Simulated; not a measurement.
Density of states of MgTl (Pm-3m, a = 3.622 Å, b = 3.622 Å, c = 3.622 Å, α = 90.00°, β = 90.00°, γ = 90.00°), in states per eV and primitive cell, averaged over bins of 0.5 eV. All numbers below come from DFT PBEsol, scalar-relativistic, plane waves, PAW.

Cutoff 420 eV; k points 12×12×12 on the computed 2-atom cell (Γ-centred); Gaussian smearing, width 0.10 eV; no spin polarisation.

The cell is relaxed at this level. The states (both spins) are summed by tetrahedra on a 18×18×18 mesh at the self-consistent density. Energies are bin centres; the table starts no lower than −8 eV and ends at 6 eV, or lower where the solved bands end.

It is a metal at this level.

| E − E_F (eV) | total | Tl 6p | Tl 6s | Mg 3s |
| --- | --- | --- | --- | --- |
| -7.80 | 0.49 | 0.12 | 0.30 | 0.06 |
| -7.30 | 0.67 | 0.15 | 0.47 | 0.04 |
| -6.80 | 0.60 | 0.15 | 0.42 | 0.02 |
| -6.30 | 0.51 | 0.12 | 0.37 | 0.01 |
| -5.80 | 0.43 | 0.09 | 0.33 | 0.00 |
| -5.30 | 0.25 | 0.05 | 0.20 | 0.00 |
| -4.80 | 0.20 | 0.07 | 0.10 | 0.02 |
| -4.30 | 0.32 | 0.19 | 0.07 | 0.05 |
| -3.80 | 0.40 | 0.27 | 0.05 | 0.07 |
| -3.30 | 0.52 | 0.36 | 0.05 | 0.09 |
| -2.80 | 0.71 | 0.51 | 0.08 | 0.10 |
| -2.30 | 0.82 | 0.58 | 0.11 | 0.11 |
| -1.80 | 0.81 | 0.57 | 0.12 | 0.09 |
| -1.30 | 0.78 | 0.55 | 0.12 | 0.07 |
| -0.80 | 0.76 | 0.56 | 0.11 | 0.05 |
| -0.30 | 0.76 | 0.55 | 0.11 | 0.05 |
| 0.20 | 0.76 | 0.48 | 0.09 | 0.13 |
| 0.70 | 0.85 | 0.50 | 0.08 | 0.19 |
| 1.20 | 0.90 | 0.50 | 0.06 | 0.21 |
| 1.70 | 0.98 | 0.51 | 0.05 | 0.25 |
| 2.20 | 1.01 | 0.55 | 0.04 | 0.21 |
| 2.70 | 1.10 | 0.57 | 0.03 | 0.18 |
| 3.20 | 1.08 | 0.51 | 0.02 | 0.16 |
| 3.70 | 1.05 | 0.46 | 0.02 | 0.15 |
| 4.20 | 0.99 | 0.39 | 0.01 | 0.14 |
| 4.70 | 1.09 | 0.39 | 0.02 | 0.14 |
| 5.20 | 1.12 | 0.28 | 0.02 | 0.14 |
| 5.70 | 1.20 | 0.22 | 0.01 | 0.12 |

The columns after the total are the Löwdin projections on the occupied valence shells of the potentials. The rest of the total lies in shells that are empty in the free atom, which aren't projected, and between the atoms.

Spin-orbit coupling is left out, which matters for the bands of heavy elements.

Cost: 1 run of about 0.39 core-minutes, on Arm Neoverse V1 (shared hosts).